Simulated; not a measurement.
Relaxing MnPd

Theory: DFT PBE, scalar-relativistic, plane waves, PAW. (420 eV cutoff, 14×14×14 k-mesh, Gaussian smearing of 0.10 eV, collinear spin)

What was changed: uniaxial strain along c, with a, b and atoms relaxed: -3.0 %.

Input:

```yaml
crystal:
  lattice:
    - [3.1470063224, 0.0, 0.0]
    - [0.0, 3.1470063224, 0.0]
    - [0.0, 0.0, 3.0298720921]
  atoms:
    - { symbol: Mn, position: [0.0, 0.0, 0.0], spin: 4.37 }
    - { symbol: Pd, position: [0.5, 0.5, 0.5], spin: 0.41 }
basis:
  ecutwfc: 420
kpoints:
  mp_grid: { grid: [14, 14, 14] }
hamiltonian:
  xc: pbe
scf:
  occupations: { method: gaussian, width: 0.1 }
output:
  forces: true
  stress: true
  eigenvalues: true
  populations: true
magnetization:
  spin_polarized: true
relax:
  adjacent_minimum: "off"
  f_tol: 0.008
  max_steps: 40
  cell: { stress_tol: 0.05, fix: [c, angles] }
```

F is the free energy. Steps run on the plane waves of an earlier cell, but the last one, and at times one on the way, on a freshly chosen basis, so a repeated geometry can differ a little in energy. The held parts of the cell keep their stress, so P needn't end at zero.

Steps:

```json
{"step": "1", "F − F(1) (eV)": "0.0000", "largest force component (eV/Å)": "0.000", "V (Å³/atom)": "15.003", "P (GPa)": "2.07"}
{"step": "2", "F − F(1) (eV)": "-0.0024", "largest force component (eV/Å)": "0.000", "V (Å³/atom)": "15.252", "P (GPa)": "-0.20"}
{"step": "3", "F − F(1) (eV)": "-0.0025", "largest force component (eV/Å)": "0.000", "V (Å³/atom)": "15.223", "P (GPa)": "0.05"}
{"step": "4", "F − F(1) (eV)": "-0.0027", "largest force component (eV/Å)": "0.000", "V (Å³/atom)": "15.223", "P (GPa)": "0.04"}
```

Relaxed structure:

```cif
data_structure
_symmetry_space_group_name_H-M 'P 1'
_symmetry_Int_Tables_number 1
_cell_length_a 3.1700
_cell_length_b 3.1700
_cell_length_c 3.0299
_cell_angle_alpha 90.000
_cell_angle_beta 90.000
_cell_angle_gamma 90.000
_cell_volume 30.45
loop_
_atom_site_label
_atom_site_type_symbol
_atom_site_fract_x
_atom_site_fract_y
_atom_site_fract_z
_atom_site_occupancy
Mn1 Mn 0.00000 0.00000 0.00000 1
Pd1 Pd 0.50000 0.50000 0.50000 1
```

The structure is tetragonal, space group P4/mmm (No. 123). Conventional cell: a = 3.170 Å, b = 3.170 Å, c = 3.030 Å, α = 90.00°, β = 90.00°, γ = 90.00°. Around Mn (site symmetry 4/mmm) lie 8 Pd at 2.71 Å and 2 Mn at 3.03 Å. Around Pd (site symmetry 4/mmm) lie 8 Mn at 2.71 Å and 2 Pd at 3.03 Å.

The run converged. The run took of the order of 70 core-seconds.